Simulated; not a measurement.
**Telling polymorphs of LiAlGeO₄ apart by Al-27**

Level of theory: DFT, r2SCAN, plane waves and PAW, scalar-relativistic, 500 eV cutoff. Q(Al-27) = 146.6 mb, I = 5/2. The cells come from the COD and the Materials Project (computed, not necessarily observed phases), with the atoms as given or relaxed (PBE, cell held). Calculated pressures reach 2 GPa in size and forces 0.5 eV/Å in them. Spin–orbit coupling is left out.

Q: Rank the structures by their largest Al-27 |C_Q|, smallest first.
A. R-3, 42 atoms in the cell run; Al site: 4 O at 1.73–1.80 Å
B. R3, 42 atoms in the cell run; Al sites: (1) 4 O at 1.75–1.77 Å. (2) 4 O at 1.75–1.76 Å.

A: B (2.96 MHz), A (6.19 MHz).

Timing: of two timed runs behind this, the shorter took 78 s of wall time and the longer 88 s, on one thread of Intel Xeon Platinum 8488C (Sapphire Rapids). Shared hosts; development build.
